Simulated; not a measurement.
# GaN: levels of theory

The task, for GaN: compare levels of theory; the runs are relaxing the atoms and single point.

Computed with an electronic-structure code (DFT PBE, scalar-relativistic, plane waves, PAW, and further levels as typed in the inputs, unless a step's input says otherwise).

**Experimental background.**

Reference works give room-temperature lattice constants of a = 3.189 Å and c = 5.185 Å [3] and a density of 6.1 g/cm³ [7]. Electron microscopy and diffraction on an epitaxial film on AlN-buffered sapphire gave spacings of 2.59 Å for (0002) and 2.76 Å for (10-10) [14], which match these constants to the precision quoted. The compiled linear expansion coefficients, probably means over a range above room temperature, are 3.17 × 10⁻⁶ /K along c and 5.59 × 10⁻⁶ /K along a [10]; the latter is high against the usual value of roughly 4 × 10⁻⁶ /K. A compiled Poisson's ratio of 0.378 for <0001>, from X-ray measurements of the relative changes of a and c [11], is unusual: the commonly accepted elastic constants give about 0.2 for uniaxial stress along c, and a strain ratio of about 0.5 for biaxial stress in the basal plane. Compiled Raman frequencies at room temperature are 145 (E2 low), 533 (A1 TO), 560 (E1 TO), 567 (E2 high) and 735 cm⁻¹ (A1 LO) [4]; an LO phonon energy of 91.2 meV [10] corresponds to the last of these. The molar specific heat is listed as 38 J/(mol K) at room temperature [5]. Calorimetry on solution-grown single crystals, n-type through oxygen donors, gave a Debye temperature of 863 ± 3 K from a fit between 300 and 1400 K, taken as independent of temperature and with a linear term for thermal expansion [6]. The compiled static dielectric constant is 9.5 perpendicular and 10.4 parallel to c [1], and the high-frequency constant is 5.35 [9].

The compiled band gap is 3.4 eV at 300 K and 3.5 eV at 0 K, and rises with pressure by 4.2 × 10⁻⁶ eV/bar [2]. Even the 0 K gap is lowered by zero-point motion, so a static-lattice gap should be larger. The A, B and C exciton transitions are listed at 3.4751 ± 0.0005, 3.4815 ± 0.001 and 3.493 ± 0.005 eV [4]. The corresponding exciton energies of 20 and 18.5 meV (A and B, photoreflectance) and 22.4 meV (C, photoluminescence) [4] are evidently binding energies; that of A is below the roughly 25 meV now usually accepted. Cyclotron resonance at 6 K gave an electron polaron mass of 0.22 m0 [4], which exceeds the bare band mass. An acoustic deformation potential of 8.54 eV for conduction electrons was deduced, without screening, from low-temperature mobilities of a two-dimensional electron gas [15]. In photoemission from a thick film on c-plane sapphire, Ga 3d and N 1s lie 17.67 and 394.96 eV below the valence-band maximum [8]. An A-plane film on R-plane sapphire, with the band edge extrapolated linearly to 2.06 ± 0.03 eV and Ga 3d at 19.70 eV [13], gives a Ga 3d separation in close agreement. For an unintentionally doped n-type epilayer on sapphire, a photoluminescence activation energy of 0.51 eV was interpreted as the capture barrier for DX-centre formation, with oxygen proposed as the donor [12]. That assignment is doubtful, since oxygen in GaN is known as a shallow donor at ambient pressure.

Sources

[1] a printed reference work, on semiconductor material properties and physical constants tables
[2] a printed reference work, on semiconductor band gaps and basic material parameters
[3] a printed reference work, on crystal structure and properties of common semiconductors
[4] a printed reference work, on lattice and electronic properties of gallium compounds
[5] a printed reference work, on thermal properties of wide bandgap nitride semiconductors
[6] "Heat capacity of $\alpha$-GaN: Isotope Effects" (2005, arXiv:cond-mat/0503522)
[7] a printed reference work, on crystal structures of III-V compound semiconductors
[8] "Valence band offset of β-Ga2O3/wurtzite GaN heterostructure measured by X-ray photoelectron spectroscopy" (2012, doi:10.1186/1556-276X-7-562)
[9] a printed reference work, on basic parameters of gallium nitride semiconductor
[10] a printed reference work, on material properties of III-nitride semiconductors and SiC
[11] a printed reference work, on physical properties of gallium and aluminum nitride
[12] "Metastability from Photoluminescence of n-type GaN" (2004, arXiv:cond-mat/0411224)
[13] "Band offsets of non-polar A-plane GaN/AlN and AlN/GaN heterostructures measured by X-ray photoemission spectroscopy" (2014, doi:10.1186/1556-276X-9-470)
[14] "Study of Edge and Screw Dislocation Density in GaN/Al2O3 Heterostructure" (2019, doi:10.3390/ma12244205)
[15] a printed reference work, on electron transport and Hall analysis of GaN

The values used for the comparison:

A printed reference work, data compilation reports, for a bulk crystal of GaN at 1.6 K: band gap 3.503 ± 0.002 eV (direct).

The results are compared with them further down.

## 1. The structure to begin with

It takes space group P6_3mc (No. 186, hexagonal). Conventional cell: a = 3.208 Å, b = 3.208 Å, c = 5.185 Å, α = 90.00°, β = 90.00°, γ = 120.00°. Ga (site symmetry 3m) is surrounded by 4 N at 1.95 to 1.96 Å. N (site symmetry 3m) has 4 Ga at 1.95 to 1.96 Å as nearest neighbours.

Structure file:

```cif
data_structure
_symmetry_space_group_name_H-M 'P 1'
_symmetry_Int_Tables_number 1
_cell_length_a 3.2081
_cell_length_b 3.2081
_cell_length_c 5.1850
_cell_angle_alpha 90.000
_cell_angle_beta 90.000
_cell_angle_gamma 120.000
_cell_volume 46.22
loop_
_atom_site_label
_atom_site_type_symbol
_atom_site_fract_x
_atom_site_fract_y
_atom_site_fract_z
_atom_site_occupancy
Ga1 Ga 0.33333 0.66667 0.00000 1
Ga2 Ga 0.66667 0.33333 0.50000 1
N1 N 0.33333 0.66667 0.37700 1
N2 N 0.66667 0.33333 0.87700 1
```

## 2. Relaxing the atoms: GaN, no spin

The input, input.yaml:

```yaml
crystal:
  lattice:
    - [3.208134, 0.0, 0.0]
    - [-1.604067, 2.77832554, 0.0]
    - [0.0, 0.0, 5.185]
  atoms:
    - { symbol: Ga, position: [0.3333333333, 0.6666666667, 0.0] }
    - { symbol: Ga, position: [0.6666666667, 0.3333333333, 0.5] }
    - { symbol: "N", position: [0.3333333333, 0.6666666667, 0.377] }
    - { symbol: "N", position: [0.6666666667, 0.3333333333, 0.877] }
scf:
  occupations: { method: gaussian, width: 0.05 }
output:
  forces: true
  stress: true
hamiltonian:
  xc: pbe
kpoints:
  mp_grid: { grid: [8, 8, 5] }
relax:
  f_tol: 0.003
```

The run is started by

```
> dft run input.yaml --threads 4 --pin off --max-ram 10240MiB --backend cpu --events-out ev --progress --plain --runs-dir out
```

Log (excerpt; [...] marks lines left out):

```text
Warning: output.stress: scf.convergence.dr2_threshold = 9e-9 eV (the default of a walk held to its f_tol) is looser than the 4e-10 eV advised for a printed stress (1e-10 eV for each atom of the cell: 4). What an SCF threshold leaves in a stress goes as its square root, and in the free [...]
Warning: RAYON_NUM_THREADS=4 ignored (pool sized by the plan → 4); use --threads N
[...]
Pseudopotentials: kind: paw
Pseudopotential: Ga, paw, valence charge 13, recommended cutoff 420 eV (normal), Ga.paw
Pseudopotential: N, paw, valence charge 5, recommended cutoff 420 eV (normal), N.paw
Functional definition: PBE
[...]
Crystal: 4 atoms, lattice volume = 46.215 Å³
Basis set: ecut = 420 eV, 917 PW (Γ), exchange–correlation on 48×48×72 points (8 copies of the dense FFT grid, shifted against one another)
Bands: 22, of which v1, the nominal top of the filled ones, is band 18 counted from 1 (17 counted from 0)
Symmetry: 12 space group operations
Space group: P63mc (ITA 186), of the structure as read, at distance tolerance 3.6e-5 Å
k-points: 30 of 320 (time reversal used)
[...]
SCF iter   1: F=—  HF=-8335.826188 eV  |F-HF|=—  |Δ(HF+E_count)|=         —  Δρ=8.46e-4  dr2=1.94e-4  ethr=1.77e-3  ⟨swp⟩=4.9  Hψ=2602  notcnv=0
[...]
relax step   1: F+E_penalty+E_count = -8335.82692500 eV  Δ(F+E_penalty+E_count) = +0.000e0 eV  max|allowed force component| = 6.081e-2 eV/Å  Δτ_max = 0.0000 Å  (6 SCF iters, dr2 threshold 2.25e-7 eV, accepted)
[...]
relax step   3: F+E_penalty+E_count = -8335.82724162 eV  Δ(F+E_penalty+E_count) = -1.545e-4 eV  max|allowed force component| = 8.349e-4 eV/Å  Δτ_max = 0.0018 Å  (4 SCF iters, dr2 threshold 1.12e-7 eV, accepted)
[...]
relax step   4: F+E_penalty+E_count = -8335.82724163 eV  Δ(F+E_penalty+E_count) = -5.915e-9 eV  max|allowed force component| = 8.331e-4 eV/Å  Δτ_max = 0.0000 Å  (2 SCF iters, accepted)
SCF converged after 2 iterations
Free energy (F): -8335.827242 eV
[...]
E sigma→0 (E₀):  -8335.827242 eV
Fermi energy:    10.437562 eV
[...]
--- Forces (eV/Å), atoms counted from 1 ---
  atom   1  Ga     0.00000000    -0.00000000    -0.00083783
  atom   2  Ga    -0.00000000     0.00000000    -0.00083783
  atom   3  N     -0.00000000    -0.00000000     0.00082846
  atom   4  N      0.00000000     0.00000000     0.00082846
[...]
--- Stress (GPa, compression-positive) ---
        2.399169       0.000000      -0.000000
       -0.000000       2.399169       0.000000
        0.000000      -0.000000       4.618000
  P = ⅓ Tr σ = 3.1388 GPa (31.388 kbar)
--- Relaxed structure (4 steps of the walk, 4 accepted, 0 SCFs on fresh bases) ---
  F+E_penalty+E_count = -8335.82724163 eV   max|allowed force component| = 8.331e-4 eV/Å
  atoms:
    - { symbol: Ga, position: [0.3333333333333333, 0.6666666666666666, -0.000497757280505404] }
    - { symbol: Ga, position: [0.6666666666666666, 0.3333333333333333, 0.4995022427194946] }
    - { symbol: N, position: [0.3333333333333333, 0.6666666666666666, 0.37749775728050544] }
    - { symbol: N, position: [0.6666666666666666, 0.3333333333333333, 0.8774977572805055] }
```

It took 1.7 s on 4 threads of AMD EPYC 7R13 (Zen 3), shared host; peak memory 0.42 GiB.

The steps of the relaxation:

| step | E - E(step 1) (eV/cell) | largest force component (eV/Å) |
| --- | --- | --- |
| 1 | 0.0000 | 0.0608 |
| 2 | -0.0002 | 0.0423 |
| 3 | -0.0003 | 0.0008 |
| 4 | -0.0003 | 0.0008 |

Step 1 is the start.

## 3. Single point

It takes the final geometry of step 2.

The input, input.yaml:

```yaml
crystal:
  lattice:
    - [3.2081339984, 0.0, 0.0]
    - [-1.6040669992, 2.7783255414, 0.0]
    - [0.0, 0.0, 5.185]
  atoms:
    - { symbol: Ga, position: [0.3333333333, 0.6666666667, -0.0004977573] }
    - { symbol: Ga, position: [0.6666666667, 0.3333333333, 0.4995022427] }
    - { symbol: "N", position: [0.3333333333, 0.6666666667, 0.3774977573] }
    - { symbol: "N", position: [0.6666666667, 0.3333333333, 0.8774977573] }
scf:
  occupations: { method: gaussian, width: 0.03 }
output:
  eigenstates: { kpoints: [[0, 0, 0]] }
hamiltonian:
  xc: pbe
kpoints:
  mp_grid: { grid: [8, 8, 5] }
```

The run is started by

```
> dft run input.yaml --threads 4 --pin off --max-ram 10240MiB --backend cpu --events-out ev --progress --plain --runs-dir out
```

Log (excerpt; [...] marks lines left out):

```text
Warning: RAYON_NUM_THREADS=4 ignored (pool sized by the plan → 4); use --threads N
[...]
Pseudopotentials: kind: paw
Pseudopotential: Ga, paw, valence charge 13, recommended cutoff 420 eV (normal), Ga.paw
Pseudopotential: N, paw, valence charge 5, recommended cutoff 420 eV (normal), N.paw
Functional definition: PBE
[...]
Crystal: 4 atoms, lattice volume = 46.215 Å³
Basis set: ecut = 420 eV, 917 PW (Γ)
Bands: 22, of which v1, the nominal top of the filled ones, is band 18 counted from 1 (17 counted from 0)
Symmetry: 12 space group operations
Space group: P63mc (ITA 186), of the structure as read, at distance tolerance 3.6e-5 Å
k-points: 30 of 320 (time reversal used)
[...]
SCF iter   1: F=—  HF=-8335.826490 eV  |F-HF|=—  |Δ(HF+E_count)|=         —  Δρ=8.44e-4  dr2=1.92e-4  ethr=1.77e-3  ⟨swp⟩=5.2  Hψ=2660  notcnv=0
[...]
SCF iter   6: F=-8335.827231 eV  HF=-8335.827231 eV  |F-HF|=2.83e-9  |Δ(HF+E_count)|=   2.60e-7  Δρ=5.29e-6  dr2=1.14e-8  ethr=2.78e-10  ⟨swp⟩=3.1  Hψ=1845  notcnv=0
[...]
NSCF: frozen V_eff on 1 k-points
SCF converged after 6 iterations
Free energy (F): -8335.827231 eV
[...]
E sigma→0 (E₀):  -8335.827231 eV
Fermi energy:    10.437486 eV
[...]
--- Band table (eV; the first three rows and the last of 30) ---
  k-point 0: bands = ["-6.3571", "-5.4945", "-3.9513", "-3.9387", "-3.9387", "-3.8793", "-3.8793", "-3.6992", "-3.6992", "-3.6028", "-3.6028", "-2.3191", "2.5808", "8.4691", "8.4691", "9.5082", "9.5082", "9.5142", "11.3607", "13.6178", "18.7055", "19.2898"]
[...]
```

Wall time 0.83 s (4 threads of AMD EPYC 7R13 (Zen 3), shared host); peak memory 0.39 GiB.

(Part 1 of 2 ends here.)
